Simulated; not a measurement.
# SrMn2P2 (P-3m1): a series of runs

The runs below take SrMn2P2 through relaxation of cell and atoms, single point, with PBE+D4, RPBE+D4, PBE.

Everything below comes from runs of the program. Logs are shortened: lines on timing, memory, paths and dates and some standing lists are left out, and cuts for length are marked.

**Experimental background.**

“First-order transitions at the Neel temperatures of trigonal SrMn2P2 and CaMn2P2 single crystals containing corrugated-honeycomb Mn sublattices”, 2021, arxiv:2105.02394 reports, for a bulk crystal of SrMn2P2: band gap 0.124 ± 0.003 eV (from transport).

How close the calculation comes is told below.

## (1) The structure

It takes space group P-3m1 (No. 164, trigonal). Conventional cell: a = 3.852 Å, b = 3.852 Å, c = 7.126 Å, α = 90.00°, β = 90.00°, γ = 120.00°. Sr (site symmetry -3m) is surrounded by 6 P at 3.06 Å. Around Mn (site symmetry 3m) lie 4 P at 2.27 to 2.32 Å. P (site symmetry 3m) has 4 Mn at 2.27 to 2.32 Å as nearest neighbours.

The cell is a database's computed one.

## (2) Relaxation of cell and atoms, PBE+D4, collinear spin, ferromagnetic start

Contents of input.yaml:

```yaml
crystal:
  lattice:
    - [3.8517263772, 0.0, 0.0]
    - [-1.9258631886, 3.3356928911, 0.0]
    - [0.0, 0.0, 7.125747]
  atoms:
    - { symbol: Sr, position: [0.0, 0.0, 0.0] }
    - { symbol: Mn, position: [0.3333333333, 0.6666666667, 0.612226], spin: 4.0 }
    - { symbol: Mn, position: [0.6666666667, 0.3333333333, 0.387774], spin: 4.0 }
    - { symbol: P, position: [0.3333333333, 0.6666666667, 0.294059] }
    - { symbol: P, position: [0.6666666667, 0.3333333333, 0.705941] }
hamiltonian:
  xc: pbe
  pseudopotentials: { kind: paw }
  dispersion: d4
magnetization:
  spin_polarized: true
kpoints:
  mp_grid: { grid: [8, 8, 4] }
scf:
  occupations: { method: fermi_dirac, width: 0.05 }
output:
  forces: true
  stress: true
relax:
  f_tol: 0.01
  max_steps: 40
  cell: { stress_tol: 0.05 }
```

Potentials or basis: built-in PAW.

Run with:

```console
dft run input.yaml --threads 2 --pin off --max-ram 5120MiB --backend cpu --events-out ev --progress --plain --runs-dir out
```

The program printed:

```text
Warning: RAYON_NUM_THREADS=2 ignored (pool sized by the plan → 2); use --threads N
Engine: dft, aarch64-unknown-linux-gnu
Pseudopotentials: kind: paw
Pseudopotential: Sr, paw, valence charge 10, recommended cutoff 420 eV (normal), Sr.paw
Pseudopotential: Mn, paw, valence charge 15, recommended cutoff 420 eV (normal), Mn.paw
Pseudopotential: P, paw, valence charge 5, recommended cutoff 420 eV (normal), P.paw
Functional definition: PBE
  parameter kappa = 0.804
  parameter beta = 0.06672455060314922
  exchange = pbe_x(kappa = kappa, mu = beta*pi^2/3)
  correlation = pbe_c(beta = beta)
Crystal: 5 atoms, lattice volume = 91.553 Å³
Basis set: ecut = 420 eV, 1811 PW (Γ), exchange–correlation on 54×54×96 points (8 copies of the dense FFT grid, shifted against one another)
Bands: 35, of which v1, the nominal top of the filled ones, is band 25 counted from 1 (24 counted from 0)
Symmetry: 12 space group operations
Space group: P-3m1 (ITA 164), of the structure as read, at distance tolerance 4.5e-5 Å
Magnetic group: BNS 164.85 (UNI 1315), of the structure as read, at distance tolerance 4.5e-5 Å
k-points: 35 of 256
Non-local potential: Sr, projectors of the file, l = 0: 3, l = 1: 2, l = 2: 2
Non-local potential: Mn, projectors of the file, l = 0: 3, l = 1: 2, l = 2: 3, l = 3: 1
Non-local potential: P, projectors of the file, l = 0: 2, l = 1: 2, l = 2: 2
PAW form: soft (Blöchl's): semilocal exchange-correlation on the pseudo side does not see the compensation charge
PAW one-centre angular grid: Sr, 110 points (default); XC on 64 Gauss nodes
PAW one-centre angular grid: Mn, 590 points (default); XC on 64 Gauss nodes
PAW one-centre angular grid: P, 110 points (default); XC on 64 Gauss nodes
Initial density: superposition of atomic densities (chi_scale 0.1, normalization cell, long waves kept (reshape's long-wave potential 0.15 eV rms))
Starting moments: Σ|m| = 8 μB on 2 of 5 sites
Initial wavefunctions: pseudopotential atomic-orbital guess
Functional: x = pbe(κ = 0.804, μ = 0.2195149727645171), c = pbe(β = 0.06672455060314922)
SCF iter   1: F=—  HF=-12857.836260 eV  |F-HF|=—  |Δ(HF+E_count)|=         —  Δρ=5.05e-2 (↑5.05e-2 ↓1.94e-2)  dr2=1.04e1  dr2_m=5.01e-1  M=6.758 μB ∫|m|=7.286 μB  β_m=0.30  ethr=3.10e-3  ⟨swp⟩=9.3  Hψ=13316  notcnv=0  defer=1
Mixer restart at iter 1: flushing history
preconditioner: auto → Kerker (q_TF=auto, 2.467 Å⁻¹)  [metal: Δε(μ)=0.005 eV  Ē_g=9.826 eV  σ=0.050 eV  W_gap=0.03  n_scr=22 (ndim 8)  ℏωp=22.0 eV  f_vac=0.000  D(μ)=5.96/eV (n_scr^D=66)]
spin=Collinear: Kerker preconditioning applied to the charge; magnetization (m = ρ↑ − ρ↓) channel mixes plain (no charge-response kernel on spin).
SCF iter   2: F=—  HF=-12856.498992 eV  |F-HF|=—  |Δ(HF+E_count)|=    1.34e0  Δρ=2.33e-2 (↑2.33e-2 ↓1.90e-2)  dr2=3.72e0  dr2_m=2.11e-1  M=6.665 μB ∫|m|=7.198 μB  β_m=0.42  ethr=3.10e-3  ⟨swp⟩=2.9  Hψ=4092  notcnv=0  defer=177
SCF iter   3: F=—  HF=-12856.775992 eV  |F-HF|=—  |Δ(HF+E_count)|=   2.77e-1  Δρ=2.32e-2 (↑1.52e-2 ↓2.32e-2)  dr2=6.92e-1  dr2_m=2.54e-1  M=6.160 μB ∫|m|=6.768 μB  β_m=0.45  ethr=3.10e-3  ⟨swp⟩=2.6  Hψ=3056  notcnv=0  defer=179
SCF iter   4: F=—  HF=-12857.460806 eV  |F-HF|=—  |Δ(HF+E_count)|=   6.85e-1  Δρ=2.25e-2 (↑1.32e-2 ↓2.25e-2)  dr2=2.38e-1  dr2_m=2.47e-1  M=5.542 μB ∫|m|=6.253 μB  β_m=0.20  ethr=1.38e-3  ⟨swp⟩=2.5  Hψ=3545  notcnv=0  defer=175
SCF iter   5: F=—  HF=-12858.162251 eV  |F-HF|=—  |Δ(HF+E_count)|=         —  Δρ=4.55e-2 (↑4.55e-2 ↓3.51e-2)  dr2=1.78e-1  dr2_m=1.35e0  M=4.276 μB ∫|m|=4.939 μB  β_m=1.00  ethr=4.77e-4  ⟨swp⟩=2.2  Hψ=3528  notcnv=0  defer=185
Mixer restart at iter 5: flushing history
SCF iter   6: F=—  HF=-12858.077921 eV  |F-HF|=—  |Δ(HF+E_count)|=   8.43e-2  Δρ=2.28e-2 (↑2.28e-2 ↓1.11e-2)  dr2=1.12e0  dr2_m=3.13e-2  M=4.498 μB ∫|m|=5.087 μB  β_m=0.83  ethr=1.00e-4  ⟨swp⟩=3.8  Hψ=5738  notcnv=0  defer=184
SCF iter   7: F=—  HF=-12858.339661 eV  |F-HF|=—  |Δ(HF+E_count)|=   2.62e-1  Δρ=3.82e-2 (↑3.82e-2 ↓6.66e-3)  dr2=1.03e0  dr2_m=2.69e-1  M=3.930 μB ∫|m|=4.508 μB  β_m=0.46  ethr=1.00e-4  ⟨swp⟩=4.6  Hψ=6866  notcnv=0  defer=174
SCF iter   8: F=—  HF=-12858.074067 eV  |F-HF|=—  |Δ(HF+E_count)|=   2.66e-1  Δρ=1.38e-2 (↑1.38e-2 ↓3.17e-3)  dr2=8.91e-2  dr2_m=4.74e-2  M=4.130 μB ∫|m|=4.701 μB  β_m=0.80  ethr=1.00e-4  ⟨swp⟩=3.3  Hψ=5767  notcnv=0  defer=184
SCF iter   9: F=—  HF=-12858.030409 eV  |F-HF|=—  |Δ(HF+E_count)|=   4.37e-2  Δρ=2.54e-3 (↑2.54e-3 ↓1.31e-3)  dr2=1.14e-2  dr2_m=3.66e-4  M=4.165 μB ∫|m|=4.719 μB  β_m=0.90  ethr=1.00e-4  ⟨swp⟩=2.5  Hψ=4714  notcnv=0  defer=184
SCF iter  10: F=—  HF=-12858.032534 eV  |F-HF|=—  |Δ(HF+E_count)|=   2.12e-3  Δρ=5.52e-4 (↑5.52e-4 ↓2.06e-4)  dr2=4.31e-4  dr2_m=3.86e-5  M=4.190 μB ∫|m|=4.746 μB  β_m=0.95  ethr=2.28e-5  ⟨swp⟩=2.0  Hψ=3556  notcnv=0  defer=184
SCF iter  11: F=—  HF=-12858.032537 eV  |F-HF|=—  |Δ(HF+E_count)|=   3.58e-6  Δρ=2.05e-4 (↑2.05e-4 ↓9.03e-5)  dr2=7.88e-5  dr2_m=3.73e-6  M=4.195 μB ∫|m|=4.751 μB  β_m=0.98  ethr=8.63e-7  ⟨swp⟩=3.0  Hψ=4769  notcnv=0  defer=184
[... 60 lines left out ...]
preconditioner: auto → Kerker (q_TF=auto, 2.027 Å⁻¹)  [metal: Δε(μ)=0.020 eV  Ē_g=9.357 eV  σ=0.050 eV  W_gap=0.10  n_scr=10 (ndim 8)  ℏωp=22.4 eV  f_vac=0.000  D(μ)=3.67/eV (n_scr^D=36)]
spin=Collinear: Kerker preconditioning applied to the charge; magnetization (m = ρ↑ − ρ↓) channel mixes plain (no charge-response kernel on spin).
SCF iter   2: F=—  HF=-12858.067870 eV  |F-HF|=—  |Δ(HF+E_count)|=   4.99e-6  Δρ=1.13e-5 (↑6.41e-6 ↓1.13e-5)  dr2=1.71e-7  dr2_m=1.04e-8  M=3.837 μB ∫|m|=4.361 μB  β_m=0.60  ethr=3.51e-9  ⟨swp⟩=3.5  Hψ=5407  notcnv=0
SCF iter   3: F=—  HF=-12858.067870 eV  |F-HF|=—  |Δ(HF+E_count)|=   2.34e-7  Δρ=3.55e-6 (↑2.72e-6 ↓3.55e-6)  dr2=3.15e-8  dr2_m=6.72e-10  M=3.837 μB ∫|m|=4.361 μB  β_m=0.72  ethr=3.42e-10  ⟨swp⟩=2.9  Hψ=4339  notcnv=0
SCF iter   4: F=—  HF=-12858.067871 eV  |F-HF|=—  |Δ(HF+E_count)|=   1.98e-7  Δρ=3.81e-6 (↑1.39e-6 ↓3.81e-6)  dr2=4.51e-8  dr2_m=2.93e-9  M=3.837 μB ∫|m|=4.361 μB  β_m=0.86  ethr=6.30e-11  ⟨swp⟩=2.4  Hψ=3954  notcnv=0
SCF iter   5: F=—  HF=-12858.067871 eV  |F-HF|=—  |Δ(HF+E_count)|=   1.32e-7  Δρ=2.84e-6 (↑1.30e-6 ↓2.84e-6)  dr2=2.17e-8  dr2_m=2.59e-9  M=3.837 μB ∫|m|=4.361 μB  β_m=0.93  ethr=6.30e-11  ⟨swp⟩=2.0  Hψ=3399  notcnv=0
SCF iter   6: F=—  HF=-12858.067871 eV  |F-HF|=—  |Δ(HF+E_count)|=   1.74e-8  Δρ=2.10e-6 (↑2.10e-6 ↓8.36e-7)  dr2=6.52e-9  dr2_m=5.32e-10  M=3.837 μB ∫|m|=4.360 μB  β_m=0.83  ethr=4.33e-11  ⟨swp⟩=2.9  Hψ=4680  notcnv=0
SCF iter   7: F=—  HF=-12858.067871 eV  |F-HF|=—  |Δ(HF+E_count)|=   5.76e-9  Δρ=6.46e-7 (↑6.46e-7 ↓4.67e-7)  dr2=6.30e-10  dr2_m=1.54e-11  M=3.837 μB ∫|m|=4.360 μB  β_m=0.83  ethr=1.30e-11  ⟨swp⟩=2.1  Hψ=4166  notcnv=0
SCF iter   8: F=—  HF=-12858.067871 eV  |F-HF|=—  |Δ(HF+E_count)|=  5.37e-10  Δρ=1.55e-7 (↑1.55e-7 ↓1.50e-7)  dr2=4.63e-11  dr2_m=3.64e-12  M=3.837 μB ∫|m|=4.360 μB  β_m=0.92  ethr=1.26e-12  ⟨swp⟩=2.7  Hψ=3740  notcnv=0
SCF iter   9: F=-12858.067871 eV  HF=-12858.067871 eV  |F-HF|=3.64e-12  |Δ(HF+E_count)|=  3.64e-12  Δρ=3.82e-8 (↑2.68e-8 ↓3.82e-8)  dr2=6.00e-12  dr2_m=4.72e-14  M=3.837 μB ∫|m|=4.360 μB  ethr=1.00e-12  ⟨swp⟩=3.6  Hψ=8225  notcnv=0
SCF 5 converged in 9 iterations: F = -12858.067871 eV  dr2 = 6.00e-12
relax step   5: F+E_penalty+E_count = -12858.06787078 eV  Δ(F+E_penalty+E_count) = +4.948e-4 eV  max|allowed force component| = 3.111e-3 eV/Å  Δτ_max = 0.0000 Å  P = -0.009 GPa  Ω = 88.075 Å³  stress off target by 3.06e-2 GPa  SCF on the basis re-selected at this cell (its energy is not comparable with the rows above)  (9 SCF iters)
basis re-selected at this cell: Δ(F+E_penalty+E_count) = +4.948e-4 eV, ΔP = -0.003 GPa vs the last step (what re-selecting the basis moved, of the pressure what is left beyond the Pulay correction that the steps carried, after the strain that the cell walked since its last selection, with what the two solves' SCF thresholds leave and, on support functions, any second-order correction that the steps lacked; it is no measure of the basis error at this ecutwfc). This SCF's stress stands 3.06e-2 GPa from its target on what of the cell is left free (relax.cell.stress_tol is 5.00e-2 GPa) and its largest allowed force component is 3.11e-3 eV/Å (relax.f_tol is 1.00e-2 eV/Å): within both
SCF converged after 9 iterations
Magnetization: 3.8371 μB (26.9185 up, 23.0815 down)
Absolute magnetization: 4.3611 μB (∫|ρ↑−ρ↓|, with the PAW one-centre terms)
Spin contamination: 0.1333 ħ² per cell (⟨S²⟩ above its minimum at these occupations)
Per-site moments (μB) at R_I (Å): [(0.0010545320127097549, 1.2437305871196134), (1.8350617042353983, 0.9278045486024045), (1.8350617042353976, 0.9278045486024041), (-0.07820822241648742, 0.9278045486024045), (-0.07820822241648764, 0.9278045486024041)]
Free energy (F): -12858.067871 eV
Harris-Foulkes:  -12858.067871 eV  (|F-HF|=3.64e-12)
Internal energy: -12858.038319 eV  (E = F + TS)
E sigma→0 (E₀):  -12858.053095 eV
Entropy (-TS):   -0.029552 eV (-5.910 meV/atom)
Fermi energy:    11.468258 eV
--- Per-component energies (eV) ---
  E_band       = -586.175597
  E_kinetic    = 1008.497335
  E_local      = -6361.291192  (includes V_loc(G=0)·N_el)
  E_nonlocal   = 751.614126
  E_hartree    = 2625.034797
  E_xc         = -528.777312
  E_vxc        = -581.488632  (∫ρ·V_xc dr)
  E_paw        = -6433.610979  (= ΣΔE_a)
  E_vpaw       = -653.576605  (= ΣTr[D̂ρ^β])
  E_aug_tail   = -0.000015  (compensation charges beyond the density's cutoff)
  E_ewald      = -3917.884396
  E_disp       = -1.620683  (pairwise vdW)
  E_smearing   = -0.029552  (= −TS)
  E_closure    = -0.000000  (closes the sum)
  Σ components = -12858.067871   (vs F -12858.067871, Δ=0.00e0)
--- Forces (eV/Å), atoms counted from 1 ---
  atom   1  Sr    -0.00000000    -0.00000000     0.00000000
  atom   2  Mn     0.00000000     0.00000000    -0.00021766
  atom   3  Mn    -0.00000000    -0.00000000     0.00021766
  atom   4  P     -0.00000000     0.00000000     0.00311113
  atom   5  P      0.00000000    -0.00000000    -0.00311113
  max |Σ_I F_I| component: 2.31e-18 eV/Å
--- Stress (GPa, compression-positive) ---
        0.001685       0.000000       0.000000
        0.000000       0.001685      -0.000000
        0.000000      -0.000000      -0.030625
  P = ⅓ Tr σ = -0.0091 GPa (-0.091 kbar)
--- Relaxed structure (4 steps of the walk, 4 accepted, 1 SCFs on fresh bases) ---
  F+E_penalty+E_count = -12858.06787078 eV   max|allowed force component| = 3.111e-3 eV/Å   (the final SCF, on the basis selected at the relaxed cell)
  cell:  # Å, volume = 88.0750 Å³
    - [3.791563239505112, 0.0, 0.0]
    - [-1.895781619752556, 3.283590085466649, -1.5204237328730119e-33]
    - [0.0, -3.2479473401717974e-33, 7.074332672612534]
  atoms:
    - { symbol: Sr, position: [-4.873040956168647e-35, -7.457699472707208e-36, 2.5737787947340145e-85] }
    - { symbol: Mn, position: [0.3333333333333333, 0.6666666666666666, 0.6110251275207668] }
    - { symbol: Mn, position: [0.6666666666666666, 0.3333333333333333, 0.3889748724792335] }
    - { symbol: P, position: [0.3333333333333333, 0.6666666666666666, 0.2930837396588911] }
    - { symbol: P, position: [0.6666666666666666, 0.3333333333333333, 0.706916260341109] }
```

It took 42 s on 2 threads of Arm Neoverse V1, shared host; peak memory 0.45 GiB.

Results:

* Free energy: -12858.0679 eV
* Relaxed volume: 17.62 Å³/atom
* Relaxed cell: a = 3.792 Å, b = 3.792 Å, c = 7.074 Å, α = 90.00°, β = 90.00°, γ = 120.00°
* Space group after relaxing (to 0.05 Å): P-3m1 (No. 164)
* Energy gained by relaxing: 7.1 meV/atom
* Ionic steps: 5
* Pressure after relaxing: 0.0 GPa
* Largest force after relaxing: 0.003 eV/Å
* Net moment: 3.84 μB per cell
* Absolute moment: 4.36 μB per cell
* Site moments: Sr +0.00; Mn +1.84; P -0.08 μB

Forces in eV/Å, atoms in the order of the input:
```
Sr   0.000  0.000  0.000
Mn   0.000  0.000  0.000
Mn   0.000  0.000  0.000
P    0.000  0.000  0.003
P    0.000  0.000 -0.003
```

The path:
| step | energy change (eV) | largest force (eV/Å) | volume (Å³) |
| --- | --- | --- | --- |
| 1 | 0.0000 | 0.0909 | 91.55 |
| 2 | -0.0256 | 0.2351 | 88.43 |
| 3 | -0.0357 | 0.0285 | 88.13 |
| 4 | -0.0358 | 0.0030 | 88.08 |
| 5 | -0.0353 | 0.0031 | 88.08 |

Final structure:
```yaml
crystal:
  lattice:
    - [3.79156, 0.00000, 0.00000]
    - [-1.89578, 3.28359, 0.00000]
    - [0.00000, 0.00000, 7.07433]
  atoms:
    - { symbol: Sr, position: [0.00000, 0.00000, 0.00000] }
    - { symbol: Mn, position: [0.33333, 0.66667, 0.61103] }
    - { symbol: Mn, position: [0.66667, 0.33333, 0.38897] }
    - { symbol: P, position: [0.33333, 0.66667, 0.29308] }
    - { symbol: P, position: [0.66667, 0.33333, 0.70692] }
```

Caveat: the plane-wave basis is chosen anew once the cell has moved, so the energies of steps on either side of that aren't comparable; only a ferromagnetic start was run, and an antiferromagnetic order may lie lower in energy.

(Continued in part 2 of 2.)
